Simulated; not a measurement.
# SiC (Moissanite 3C) (F-43m): notebook

Aim: see how the results for SiC (Moissanite 3C) move with the level of theory and the settings. Levels: PBE, HSE06, PBE0. Tasks: single point.

Program: an electronic-structure code. These are calculated values, not measurements. Logs are shortened: lines on timing, memory, paths and dates and some standing lists are left out, and cuts for length are marked.

**The experiment to reproduce.**

From “Insight into the structural, elastic and electronic properties of a new orthorhombic 6O-SiC polytype”, 2020, pmc:7200658, for a bulk crystal of SiC: band gap 2.4 eV (indirect).

The runs below are set against these values where they give the same quantity.

### 1 The crystal as given

Symmetry: F-43m, No. 216, cubic system. Conventional cell: a = 4.358 Å, b = 4.358 Å, c = 4.358 Å, α = 90.00°, β = 90.00°, γ = 90.00°. Around Si (site symmetry -43m) lie 4 C at 1.89 Å. Around C (site symmetry -43m) lie 4 Si at 1.89 Å.

### 2 Single point, PBE

Contents of input.yaml:

```yaml
crystal:
  lattice:
    - [0.0, 2.179, 2.179]
    - [2.179, 0.0, 2.179]
    - [2.179, 2.179, 0.0]
  atoms:
    - { symbol: Si, position: [0.0, 0.0, 0.0] }
    - { symbol: C, position: [0.75, 0.75, 0.75] }
kpoints:
  mp_grid: { grid: [8, 8, 8] }
scf:
  occupations: { method: fermi_dirac, width: 0.05 }
hamiltonian:
  xc: pbe
  pseudopotentials: { kind: all_electron, datasets: crystal }
output:
  forces: true
  stress: true
  eigenvalues: true
  elf: true
  volumetric_format: npy
```

Potentials or basis: all-electron PAW datasets made for the crystal.

Started as:

```console
dft run input.yaml --threads 1 --pin off --max-ram 3072MiB --backend cpu --events-out ev --progress --plain --runs-dir out
```

Standard output:

```text
Warning: RAYON_NUM_THREADS=1 ignored (pool sized by the plan → 1); use --threads N
hamiltonian.pseudopotentials.datasets: crystal makes datasets for this crystal and solves the spheres of its atoms anew in each pass: cutoff 340.0 eV, the density's 1700.0 eV; for an error of 0.50 meV an atom under PBE, 1.0 meV for the cell; an energy difference from a run of another recipe may be off by several times the error for the cell, under r2SCAN by more, where some 0.1 meV an atom stays at smaller errors; C in spheres of 0.958 Å, 4 of its electrons in bands; Si in spheres of 0.921 Å, 4 of its electrons in bands, 8 on its site; only band paths and densities of states list, in semicore columns, the levels of the semicore shells that are solved separately: 2s of Si, 2p of Si
Engine: dft, x86_64-unknown-linux-gnu
Pseudopotentials: kind: all_electron
Pseudopotential: Si, paw, valence charge 12, recommended cutoff 340 eV (normal), crystal/all_electron/pbe/scalar/gaussian/Si, Koelling and Harmon's equation, gaussian nucleus
Pseudopotential: C, paw, valence charge 4, recommended cutoff 340 eV (normal), crystal/all_electron/pbe/scalar/gaussian/C, Koelling and Harmon's equation, gaussian nucleus
Functional definition: PBE
  parameter kappa = 0.804
  parameter beta = 0.06672455060314922
  exchange = pbe_x(kappa = kappa, mu = beta*pi^2/3)
  correlation = pbe_c(beta = beta)
Crystal: 2 atoms, lattice volume = 20.692 Å³
Basis set: ecut = 340 eV, 283 PW (Γ), exchange–correlation on 48×48×48 points (8 copies of the dense FFT grid, shifted against one another)
Bands: 8, of which v1, the nominal top of the filled ones, is band 4 counted from 1 (3 counted from 0)
Symmetry: 24 space group operations
Space group: F-43m (ITA 216), of the structure as read, at distance tolerance 2.7e-5 Å
k-points: 29 of 512 (time reversal used)
Non-local potential: Si, projectors of the file, l = 0: 1, l = 1: 1
Non-local potential: C, projectors of the file, l = 0: 1, l = 1: 1
PAW form: soft (Blöchl's): semilocal exchange-correlation on the pseudo side does not see the compensation charge
PAW one-centre angular grid: Si, 110 points (default); XC on its mesh's 1867 points in the sphere
PAW one-centre angular grid: C, 110 points (default); XC on its mesh's 1955 points in the sphere
Initial density: superposition of atomic densities (neutral atoms: chi_scale 0, normalization atom)
Initial wavefunctions: pseudopotential atomic-orbital guess
Functional: x = pbe(κ = 0.804, μ = 0.2195149727645171), c = pbe(β = 0.06672455060314922)
iter 1 solved again at ethr=7.47e-2 eV; its pass at ethr=1.00e-1 eV (dr2=5.97e0 eV) is discarded
SCF iter   1: F=—  HF=-8931.121847 eV  |F-HF|=—  |Δ(HF+E_count)|=         —  Δρ=1.57e-1  dr2=6.02e0  ethr=7.47e-2  ⟨swp⟩=2.0  Hψ=1383  notcnv=0
preconditioner: auto → none  [insulator: Δε(μ)=3.379 eV  Ē_g=14.881 eV  σ=0.050 eV  W_gap=1.00  n_scr=0 (ndim 8)  ℏωp=23.1 eV  f_vac=0.000  D(μ)=0.00/eV (n_scr^D=0)  ε∞_Penn≈3.4]
iter 2 solved again at ethr=3.79e-3 eV; its pass at ethr=7.47e-2 eV (dr2=3.04e-1 eV) is discarded
SCF iter   2: F=—  HF=-8929.571923 eV  |F-HF|=—  |Δ(HF+E_count)|=    1.55e0  Δρ=4.90e-2  dr2=3.18e-1  ethr=3.79e-3  ⟨swp⟩=2.5  Hψ=1077  notcnv=0  defer=2
SCF iter   3: F=—  HF=-8929.515831 eV  |F-HF|=—  |Δ(HF+E_count)|=   5.61e-2  Δρ=1.73e-2  dr2=3.55e-2  ethr=3.79e-3  ⟨swp⟩=2.4  Hψ=480  notcnv=0
SCF iter   4: F=—  HF=-8929.531391 eV  |F-HF|=—  |Δ(HF+E_count)|=   1.56e-2  Δρ=5.34e-3  dr2=4.35e-3  ethr=4.44e-4  ⟨swp⟩=2.0  Hψ=602  notcnv=0
SCF iter   5: F=—  HF=-8929.533231 eV  |F-HF|=—  |Δ(HF+E_count)|=   1.84e-3  Δρ=9.86e-4  dr2=1.63e-4  ethr=5.44e-5  ⟨swp⟩=2.9  Hψ=429  notcnv=0
SCF iter   6: F=—  HF=-8929.534365 eV  |F-HF|=—  |Δ(HF+E_count)|=   1.13e-3  Δρ=3.15e-4  dr2=4.65e-6  ethr=2.04e-6  ⟨swp⟩=3.0  Hψ=589  notcnv=0
SCF iter   7: F=—  HF=-8929.534378 eV  |F-HF|=—  |Δ(HF+E_count)|=   1.24e-5  Δρ=5.27e-5  dr2=6.35e-8  ethr=5.81e-8  ⟨swp⟩=2.1  Hψ=352  notcnv=0
SCF iter   8: F=-8929.534378 eV  HF=-8929.534378 eV  |F-HF|=1.28e-9  |Δ(HF+E_count)|=   5.45e-7  Δρ=4.43e-6  dr2=4.33e-9  ethr=7.94e-10  ⟨swp⟩=3.0  Hψ=467  notcnv=0
SCF 1 converged in 8 iterations: F = -8929.534373 eV  dr2 = 4.33e-9
  Residual-converged pass: ⟨swp⟩=3.0  Hψ=426  notcnv=0  max |occ|·‖R‖ = 5.2e-6 eV (tolerance 5.3e-6 eV)  dr2=4.71e-9  dr2_onsite=2.00e-9  max |Δocc| = 3.2e-12
SCF converged after 8 iterations
Free energy (F): -8929.534373 eV
Harris-Foulkes:  -8929.534373 eV  (|F-HF|=1.28e-9)
Internal energy: -8929.534373 eV  (E = F + TS)
E sigma→0 (E₀):  -8929.534373 eV
Entropy (-TS):   -0.000000 eV (-0.000 meV/atom)
Past the cutoff: the bands carry plane waves up to 1.75 times it, of which those up to 1.5 times it add -0.000332 eV an atom, each by itself; the spheres take 0.000175 eV an atom off the energy for waves past 1.75 times it
By the cutoff:   a pressure is off by up to 0.008 GPa (1.2 times the spheres' own share and the shells' term, over an atom's volume, and 0.004 GPa: a bound that held against runs at twice the plane waves)
Past the cutoffs: a stress includes 0.0033 GPa for waves and charges beyond them, in addition to the slope of what the spheres take
In the spheres:  the bands' charges fall short by 6.8e-7 e at most (sound up to 1e-3), those of shells solved beside the bands by 8.1e-8 e (sound up to 5e-4)
Fermi energy:    11.444696 eV
--- Per-component energies (eV) ---
  E_band       = 38.923358
  E_kinetic    = 121.330675
  E_local      = -1506.374353  (includes V_loc(G=0)·N_el)
  E_nonlocal   = 15.528540
  E_hartree    = 655.391553
  E_xc         = -86.535742
  E_vxc        = -109.947500  (∫ρ·V_xc dr)
  E_paw        = -10397.417757  (= ΣΔE_a)
  E_vpaw       = -3400.067281  (= ΣTr[D̂ρ^β])
  E_ewald      = -1339.127024
  E_smearing   = -0.000000  (= −TS)
  E_closure    = 3607.669735  (closes the sum)
  Σ components = -8929.534373   (vs F -8929.534373, Δ=0.00e0)
  The terms above E_closure are by the made datasets' own strengths, without shells solved beside the bands.
--- Forces (eV/Å), atoms counted from 1 ---
  atom   1  Si    -0.00000000    -0.00000000     0.00000000
  atom   2  C      0.00000000     0.00000000    -0.00000000
  max |Σ_I F_I| component: 2.22e-16 eV/Å
--- Stress (GPa, compression-positive) ---
        3.282524      -0.000000      -0.000000
       -0.000000       3.282524       0.000000
       -0.000000       0.000000       3.282524
  P = ⅓ Tr σ = 3.2825 GPa (32.825 kbar)
  It holds what live shells' own plane waves past their cutoff add
--- Band table (eV; the first three rows and the last of 29) ---
  k-point 0: bands = ["-4.6454", "10.7599", "10.7599", "10.7599", "16.9826", "18.0621"]
  k-point 1: bands = ["-4.3407", "9.2751", "10.5586", "10.5586", "17.2242", "18.4134"]
  k-point 2: bands = ["-3.4498", "6.4664", "10.1530", "10.1530", "16.7425", "18.6634"]
  k-point 28: bands = ["0.6041", "3.7342", "5.7714", "6.0722", "15.9678", "20.1978"]
```

Run time: 7.7 s. Hardware: 1 thread of Intel Xeon Platinum 8259CL at 2.50GHz (Skylake/Cascade Lake), shared host; peak memory 0.4 GiB.

Results:

* Free energy: -8929.5344 eV
* Pressure: 3.3 GPa
* Band gap on the k mesh: 1.36 eV, indirect (least direct gap 4.55 eV)

### 3 Single point, HSE06

Edit input.yaml of step 2 so:

```diff
@@ -13,3 +13,3 @@
 hamiltonian:
-  xc: pbe
+  xc: hse06
   pseudopotentials: { kind: all_electron, datasets: crystal }
@@ -18,4 +18 @@
   stress: true
-  eigenvalues: true
-  elf: true
-  volumetric_format: npy
```

Potentials or basis: all-electron PAW datasets made for the crystal.

Started as:

```console
dft run input.yaml --threads 1 --pin off --max-ram 3072MiB --backend cpu --events-out ev --progress --plain --runs-dir out
```

Run time: 6.3 min. Hardware: 1 thread of Intel Xeon Platinum 8259CL at 2.50GHz (Skylake/Cascade Lake), shared host; peak memory 0.86 GiB.

Results (log left out):

* Free energy: -8930.1627 eV
* Pressure: -1.5 GPa
* Band gap on the k mesh: 2.23 eV, indirect (least direct gap 5.72 eV)

Levels at points of the mesh, in eV from the valence-band top:
| k point | band 5 | band 6 | band 7 | band 8 | band 9 |
| --- | --- | --- | --- | --- | --- |
| (0.00, 0.00, 0.00) | -16.98 | 0.00 | 0.00 | 0.00 | 7.52 |
| (0.00, 0.00, -0.50) | -13.13 | -9.34 | -1.15 | -1.15 | 6.63 |
| (0.00, -0.50, -0.50) | -11.57 | -8.53 | -3.49 | -3.49 | 2.23 |

### 4 Single point, PBE0

Edit input.yaml of step 3 so:

```diff
@@ -13,3 +13,3 @@
 hamiltonian:
-  xc: hse06
+  xc: pbe0
   pseudopotentials: { kind: all_electron, datasets: crystal }
```

Potentials or basis: all-electron PAW datasets made for the crystal.

Started as:

```console
dft run input.yaml --threads 1 --pin off --max-ram 3072MiB --backend cpu --events-out ev --progress --plain --runs-dir out
```

Standard output:

```text
Warning: RAYON_NUM_THREADS=1 ignored (pool sized by the plan → 1); use --threads N
hamiltonian.pseudopotentials.datasets: crystal makes datasets for this crystal and solves the spheres of its atoms anew in each pass: cutoff 430.0 eV, the density's 1720.0 eV;, for an error of 0.50 meV an atom under PBE, 1.0 meV for the cell; an energy difference from a run of another recipe may be off by several times the error for the cell, under r2SCAN by more, where some 0.1 meV an atom stays at smaller errors; C in spheres of 0.900 Å, 4 of its electrons in bands; Si in spheres of 0.984 Å, 12 of its electrons in bands
[... 2 set-up lines as earlier in the session ...]
Pseudopotential: Si, paw, valence charge 12, recommended cutoff 430 eV (normal), crystal/all_electron/pbe/scalar/gaussian/Si, Koelling and Harmon's equation, gaussian nucleus
Pseudopotential: C, paw, valence charge 4, recommended cutoff 430 eV (normal), crystal/all_electron/pbe/scalar/gaussian/C, Koelling and Harmon's equation, gaussian nucleus
Functional definition: PBE0
  parameter a = 0.25
[... 2 set-up lines as earlier in the session ...]
  exchange = (1 - a)*pbe_x(kappa = kappa, mu = beta*pi^2/3) + a*exact_x
[... 1 set-up line as earlier in the session ...]
Crystal: 2 atoms, lattice volume = 20.692 Å³
Basis set: ecut = 430 eV, 411 PW (Γ), exchange–correlation on 48×48×48 points (8 copies of the dense FFT grid, shifted against one another)
Bands: 12, of which v1, the nominal top of the filled ones, is band 8 counted from 1 (7 counted from 0)
[... 2 set-up lines as earlier in the session ...]
k-points: 29 of 512 (time reversal used)
Non-local potential: Si, projectors of the file, l = 0: 2, l = 1: 3
[... 2 set-up lines as earlier in the session ...]
PAW one-centre angular grid: Si, 110 points (default); XC on its mesh's 1889 points in the sphere
PAW one-centre angular grid: C, 110 points (default); XC on its mesh's 1935 points in the sphere
[... 2 set-up lines as earlier in the session ...]
Functional: x = 0.75 pbe(κ = 0.804, μ = 0.2195149727645171) + 0.25 exact, c = pbe(β = 0.06672455060314922)
iter 1 solved again at ethr=3.78e-2 eV; its pass at ethr=1.00e-1 eV (dr2=6.04e0 eV) is discarded
SCF iter   1: F=—  HF=-8931.156236 eV  |F-HF|=—  |Δ(HF+E_count)|=         —  Δρ=1.58e-1  dr2=6.04e0  ethr=3.78e-2  ⟨swp⟩=2.0  Hψ=1867  notcnv=0
preconditioner: auto → none  [insulator: Δε(μ)=3.400 eV  Ē_g=14.907 eV  σ=0.050 eV  W_gap=1.00  n_scr=8 (ndim 8)  ℏωp=23.1 eV  f_vac=0.000  D(μ)=0.00/eV (n_scr^D=0)]
[... 9 lines left out ...]
SCF iter  10: F=—  HF=-8930.392146 eV  |F-HF|=—  |Δ(HF+E_count)|=   9.31e-5  Δρ=1.06e-4  dr2=5.21e-7  ethr=1.24e-8  ⟨swp⟩=3.1  Hψ=975  notcnv=0  defer=2
SCF iter  11: F=—  HF=-8930.392233 eV  |F-HF|=—  |Δ(HF+E_count)|=   8.73e-5  Δρ=2.98e-5  dr2=1.39e-7  ethr=3.26e-9  ⟨swp⟩=3.1  Hψ=712  notcnv=0  defer=2
SCF iter  12: F=-8930.392206 eV  HF=-8930.392206 eV  |F-HF|=2.65e-9  |Δ(HF+E_count)|=   2.74e-5  Δρ=4.23e-6  dr2=3.22e-9  ethr=8.67e-10  ⟨swp⟩=3.0  Hψ=639  notcnv=0  defer=3
SCF 1 converged in 12 iterations: F = -8930.392203 eV  dr2 = 3.22e-9
  Residual-converged pass: ⟨swp⟩=3.6  Hψ=819  notcnv=0  max |occ|·‖R‖ = 5.2e-6 eV (tolerance 5.3e-6 eV)  dr2=3.12e-9  dr2_onsite=2.85e-9  max |Δocc| = 6.2e-17
hybrid outer 1: dexx = +8.363e-11 eV
hybrid SCF converged: 1 outer / 12 inner (+0 warm-up), last move |dexx| = 8.36e-11 eV
Stability not checked: this state was not tested for a lower state beside it, because the functional holds exact exchange (a hybrid, or Hartree-Fock), whose exchange loop this test does not read (fock_operator; see scf.lower_state_search)
Free energy (F): -8930.392203 eV
Harris-Foulkes:  -8930.392203 eV  (|F-HF|=2.65e-9)
Internal energy: -8930.392203 eV  (E = F + TS)
E sigma→0 (E₀):  -8930.392203 eV
Past the cutoff: the bands carry plane waves up to 1.75 times it, of which those up to 1.5 times it add -0.000242 eV an atom, each by itself; the spheres take 0.000242 eV an atom off the energy for waves past 1.75 times it
Past the cutoffs: a stress includes 0.0019 GPa for waves and charges beyond them, in addition to the slope of what the spheres take
In the spheres:  the bands' charges fall short by 2.8e-5 e at most (sound up to 1e-3)
Fermi energy:    11.248174 eV
--- Per-component energies (eV) ---
  E_band       = -737.596961
  E_kinetic    = 150.308108
  E_local      = -1380.368165  (includes V_loc(G=0)·N_el)
  E_nonlocal   = -1017.916535
  E_hartree    = 605.308079
  E_xc         = -65.724931
  E_vxc        = -85.459568  (∫ρ·V_xc dr)
  E_exx        = -85.623092  (= α·E_x^exact, valence–valence)
  E_paw        = -9681.676603  (= ΣΔE_a)
  E_vpaw       = -3327.958686  (= ΣTr[D̂ρ^β])
  E_ewald      = -1339.127024
  E_smearing   = -0.000000  (= −TS)
  E_closure    = 3884.427961  (closes the sum)
  Σ components = -8930.392203   (vs F -8930.392203, Δ=0.00e0)
  The terms above E_closure are by the made datasets' own strengths, without shells solved beside the bands.
--- Forces (eV/Å), atoms counted from 1 ---
  atom   1  Si    -0.00000000     0.00000000     0.00000000
  atom   2  C      0.00000000    -0.00000000    -0.00000000
  max |Σ_I F_I| component: 1.11e-16 eV/Å
--- Stress (GPa, compression-positive) ---
       -1.603742       0.000000      -0.000000
       -0.000000      -1.603742       0.000000
       -0.000000       0.000000      -1.603742
  P = ⅓ Tr σ = -1.6037 GPa (-16.037 kbar)
--- Band table (eV; the first three rows and the last of 29) ---
  k-point 0: bands = ["-129.9848", "-83.9384", "-83.9384", "-83.9384", "-7.2661", "9.7707", "9.7707", "9.7707", "18.0374"]
  k-point 1: bands = ["-129.9847", "-83.9388", "-83.9385", "-83.9385", "-6.9349", "8.1455", "9.5513", "9.5513", "18.2530"]
  k-point 2: bands = ["-129.9846", "-83.9398", "-83.9387", "-83.9387", "-5.9669", "5.0296", "9.1050", "9.1050", "17.7241"]
  k-point 28: bands = ["-129.9843", "-83.9405", "-83.9405", "-83.9399", "-1.6075", "2.0464", "4.2835", "4.6753", "16.8590"]
```

Wall time 6.4 min (1 thread of Intel Xeon Platinum 8259CL at 2.50GHz (Skylake/Cascade Lake), shared host); peak memory 0.85 GiB.

What came out:

| Quantity | Value |
| --- | --- |
| Free energy | -8930.3922 eV |
| Pressure | -1.6 GPa |
| Band gap on the k mesh | 2.95 eV, indirect (least direct gap 6.45 eV) |

Levels at points of the mesh, in eV from the valence-band top:
| k point | band 5 | band 6 | band 7 | band 8 | band 9 |
| --- | --- | --- | --- | --- | --- |
| (0.00, 0.00, 0.00) | -17.04 | 0.00 | 0.00 | 0.00 | 8.27 |
| (0.00, 0.00, -0.50) | -13.18 | -9.40 | -1.16 | -1.16 | 7.37 |
| (0.00, -0.50, -0.50) | -11.62 | -8.59 | -3.51 | -3.51 | 2.95 |

### 5 Overview

| level | cutoff (eV) | gap on the mesh (eV) | pressure (GPa) |
| --- | --- | --- | --- |
| PBE | 340 | 1.36 | 3.3 |
| HSE06 | 430 | 2.23 | -1.5 |
| PBE0 | 430 | 2.95 | -1.6 |

Alike in all rows: task single point; potentials or basis all-electron PAW datasets made for the crystal; no spin polarisation; cell as given; k mesh 8 × 8 × 8; smearing fermi-dirac 0.05 eV.

On the cell as given the gap runs from 1.36 eV (PBE) to 2.95 eV (PBE0). The pressure there spans -1.6 GPa (PBE0) to 3.3 GPa (PBE); a positive pressure means that this level wants a larger cell, a negative one a smaller.

Compare energies only between runs with the same functional and basis.

### 6 Against experiment

Step 2. Against the measured gap of SiC, 2.4 eV (indirect; quoted in “Insight into the structural, elastic and electronic properties of a new orthorhombic 6O-SiC polytype”, 2020, pmc:7200658), the calculated 1.36 eV is off by -1.04 eV. The value is that of PBE on a finite k mesh, which can miss the band edges, without temperature or zero-point motion. Semilocal functionals fall short of measured gaps as a rule.

Step 3. Against the measured gap of SiC, 2.4 eV (indirect; quoted in “Insight into the structural, elastic and electronic properties of a new orthorhombic 6O-SiC polytype”, 2020, pmc:7200658), the calculated 2.23 eV is off by -0.17 eV. The value is that of HSE06 on a finite k mesh, which can miss the band edges, without temperature or zero-point motion.

Step 4. Measured gap of SiC: 2.4 eV (indirect; quoted in “Insight into the structural, elastic and electronic properties of a new orthorhombic 6O-SiC polytype”, 2020, pmc:7200658). This calculation gives 2.95 eV (+0.55 eV). The value is that of PBE0 on a finite k mesh, which can miss the band edges, without temperature or zero-point motion.
